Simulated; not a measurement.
Runs of the program on Zn2SeS. The structure is tetragonal, space group P-4m2 (No. 115). Conventional cell: a = 3.909 Å, b = 3.909 Å, c = 5.522 Å, α = 90.00°, β = 90.00°, γ = 90.00°. Se (site symmetry -4m2) is surrounded by 4 Zn at 2.44 Å. Zn (site symmetry 2mm) has 2 S at 2.35 Å and 2 Se at 2.44 Å as nearest neighbours. S (site symmetry -4m2) is surrounded by 4 Zn at 2.35 Å. The cell comes from a database or a generator and needn't be the stable form of this composition.

| cell | target pressure (GPa) | gap on the mesh (eV) | pressure (GPa) |
| --- | --- | --- | --- |
| relaxed | 0 | (a) | 0.0 |
| relaxed to 30 GPa | 30 | 2.09 | 30.0 |
| relaxed to 5 GPa | 5 | 1.79 | 5.0 |
| relaxed to 2 GPa | 2 | 1.65 | 2.0 |
| relaxed to 20 GPa | 20 | (b) | 20.0 |
| relaxed to 10 GPa | 10 | 1.96 | 10.0 |

Alike in all rows: task relaxation of cell and atoms; level PBEsol; potentials or basis built-in PAW; no spin polarisation; k mesh 7 × 7 × 5; cutoff (eV) 420; smearing fermi-dirac 0.05 eV.

Task: Estimate the missing entries.

Result: (a) 1.55; (b) 2.13.

Caveats: odd divisions of the mesh miss points on the zone boundary, where band edges often lie, so the gap on the mesh can be too wide; the plane-wave basis is chosen anew once the cell has moved, so the energies of steps on either side of that aren't comparable; the PAW data sets come from PBE, with cores solved anew for the run's functional, which leaves a small shift of forces and pressure.

A k mesh can miss the band edges, and the runs leave out spin-orbit coupling on Se.

Run times: 6 timed runs behind this (PBEsol cell relaxation; inputs of 4 atoms) took 20 to 37 s of wall time each (median 22 s), on 2 threads of Arm Neoverse V1. Launch command: `dft run input.yaml --threads 2 --pin off --max-ram 5632MiB --backend cpu --events-out ev --progress --plain --runs-dir out`. The hosts were shared, so the times are rough. The program was a development build.
